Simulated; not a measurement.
Eu2O3:

```
Eu O
1.0
     3.78830    0.00000    0.00000
    -1.89415    3.28076    0.00000
     0.00000    0.00000    5.82084
Eu O
2 3
Cartesian
  0.0000 2.1872 1.4112
  1.8941 1.0936 4.4096
  0.0000 2.1872 3.7900
  1.8941 1.0936 2.0309
  0.0000 0.0000 0.0000
```

Measurements of this composition are mostly on another form, of space group No. 206.

Alike in all runs: program unnamed; functional PBEsol; potentials or basis built-in PAW; cutoff 420 eV (not typed: the program's choice for these potentials); k mesh 8 × 8 × 5; occupations fermi-dirac, width 0.05 eV.

Starts and where they ended:

| start | free energy over the lowest (meV/atom) | net moment (μB) | site or absolute moments (μB) | gap |
| --- | --- | --- | --- | --- |
| collinear spin, ferromagnetic start of up to 7 μB | 0.0 | 12.00 | Eu +5.98; O -0.15, -0.20 | none (metal or under the smearing width) |
| collinear spin, random start of up to 5.3 μB | 33.8 | 0.00 | Eu -5.95, +5.95; O -0.08, +0.08, -0.00 | none (metal or under the smearing width) |
| collinear spin, antiferromagnetic start of up to 7 μB | 33.8 | 0.00 | Eu +5.95, -5.95; O +0.08, -0.08, +0.00 | none (metal or under the smearing width) |
| no spin polarisation | 2397.9 | - | - | none (metal or under the smearing width) |
| collinear spin, ferrimagnetic start of up to 7 μB | 33.8 | 0.00 | Eu +5.95, -5.95; O +0.08, -0.08, +0.00 | none (metal or under the smearing width) |
| collinear spin, ferromagnetic start of up to 8.5 μB | 0.0 | 12.00 | Eu +5.98; O -0.15, -0.20 | none (metal or under the smearing width) |

The spin-polarised runs without a constraint all converged, yet they end up to 34 meV/atom apart: a converged run can sit in a state that isn't the lowest. Allowing spin polarisation gains 2398 meV/atom. A still lower state may exist.

Caveats: without U or exact exchange the f levels are misplaced, which can close gaps and shift moments and volumes; spin-orbit coupling is left out, which moves the levels of the heavy elements (some runs); the magnetic or orbital state may not be the lowest (some runs).

Run times: 6 timed runs behind this (PBEsol single point; inputs of 5 atoms) needed 4.2 to 26 s of wall time each (median 18 s), on 2 threads of Arm Neoverse V2. Launch command: `dft run input.yaml --threads 2 --pin off --max-ram 5632MiB --backend cpu --events-out ev --progress --plain --runs-dir out`. The hosts were shared, and the program was a development build.
